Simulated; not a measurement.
# Relaxing TaGa₃

Theory: DFT PBE, scalar-relativistic, plane waves, PAW.

The start is a database structure of TaGa₃, space group I4/mmm (No. 139).

Input of the last, converged step (default PAW datasets):

```yaml
crystal:
  lattice:
    - [-1.9156139665, 1.9156139665, 4.3811121831]
    - [1.9156139665, -1.9156139665, 4.3811121831]
    - [1.9156139665, 1.9156139665, -4.3811121831]
  atoms:
    - { symbol: Ta, position: [0.0, 0.0, 0.0] }
    - { symbol: Ga, position: [0.5, 0.5, 0.0] }
    - { symbol: Ga, position: [0.75, 0.25, 0.5] }
    - { symbol: Ga, position: [0.25, 0.75, 0.5] }
basis:
  ecutwfc: 420
kpoints:
  mp_grid: { grid: [16, 16, 16] }
hamiltonian:
  xc: pbe
scf:
  occupations: { method: gaussian, width: 0.1 }
output:
  forces: true
  stress: true
  eigenvalues: true
relax:
  adjacent_minimum: "off"
  f_tol: 0.01
  max_steps: 80
  cell: { stress_tol: 0.05 }
```

It can be run as:

```bash
dft run input.yaml --threads 1 --pin off --backend cpu --events-out ev --progress --plain --runs-dir out  # memory cap (--max-ram) not shown
```

End of the output:

```
SCF converged after 6 iterations
Free energy (F): -21281.966196 eV
Harris-Foulkes:  -21281.966196 eV  (|F-HF|=1.09e-11)
Internal energy: -21281.961762 eV  (E = F + TS)
E sigma→0 (E₀):  -21281.963979 eV
Entropy (-TS):   -0.004434 eV (-1.108 meV/atom)
Fermi energy:    14.887672 eV
--- Per-component energies (eV) ---
  E_band       = -95.437051
  E_kinetic    = 715.989584
  E_local      = -5476.865259  (includes V_loc(G=0)·N_el)
  E_nonlocal   = 1285.819839
  E_hartree    = 2551.256949
  E_xc         = -428.035274
  E_vxc        = -381.180994  (∫ρ·V_xc dr)
  E_paw        = -14360.199348  (= ΣΔE_a)
  E_vpaw       = -1341.713961  (= ΣTr[D̂ρ^β])
  E_aug_tail   = -0.000173  (compensation charges beyond the density's cutoff)
  E_ewald      = -5569.928080
  E_smearing   = -0.004434  (= −TS)
  E_closure    = 0.000000  (closes the sum)
  Σ components = -21281.966196   (vs F -21281.966196, Δ=0.00e0)
--- Forces (eV/Å), atoms counted from 1 ---
  atom   1  Ta     0.00000000     0.00000000     0.00000000
  atom   2  Ga     0.00000000     0.00000000     0.00000000
  atom   3  Ga     0.00000000     0.00000000     0.00000000
  atom   4  Ga     0.00000000     0.00000000     0.00000000
  max |Σ_I F_I| component: 6.94e-18 eV/Å
--- Stress (GPa, compression-positive) ---
       -0.004779       0.000000       0.000000
        0.000000      -0.004779       0.000000
        0.000000       0.000000       0.002525
  P = ⅓ Tr σ = -0.0023 GPa (-0.023 kbar)
--- Relaxed structure (3 steps of the walk, 3 accepted, 1 SCFs on fresh bases) ---
  F+E_penalty+E_count = -21281.96619605 eV   max|allowed force component| = 2.602e-17 eV/Å   (the final SCF, on the basis selected at the relaxed cell)
  cell:  # Å, volume = 64.1999 Å³
    - [-1.914737, 1.914737, 4.377804]
    - [1.914737, -1.914737, 4.377804]
    - [1.914737, 1.914737, -4.377804]
  atoms:
    - { symbol: Ta, position: [0.000000, 0.000000, 0.000000] }
    - { symbol: Ga, position: [0.500000, 0.500000, 0.000000] }
    - { symbol: Ga, position: [0.75, 0.250000, 0.5] }
    - { symbol: Ga, position: [0.250000, 0.75, 0.5] }
```

Absolute energies hang on the potentials; compare differences alone.

The result has space group I4/mmm (No. 139). Ta is coordinated by 4 Ga at 2.71 Å and 8 Ga at 2.91 Å; Ga on Wyckoff site b (1 atom of the primitive cell) is coordinated by 4 Ta at 2.71 Å and 8 Ga at 2.91 Å; around Ga on Wyckoff site d (2 atoms of the primitive cell) lie 4 Ga at 2.71 Å, 4 Ga at 2.91 Å and 4 Ta at 2.91 Å.

Against the elements it lies at -0.16 eV/atom. Formation energies are uncorrected and refer to the elements' standard structures at the same level.

The k mesh leaves about 4 meV/atom of noise in metals. Spin–orbit coupling is left out.

A structure relaxed within its symmetry needn't be a true minimum.

Run times: 5 timed runs behind this took 3.9 s to 2.9 min of wall time each (median 17 s), on one thread (processor not recorded). Among them: PBE single point, 3.9 s; PBE cell relaxation (2 runs), 17 s to 2.9 min each. This isn't a like-for-like benchmark. The program was a development build.
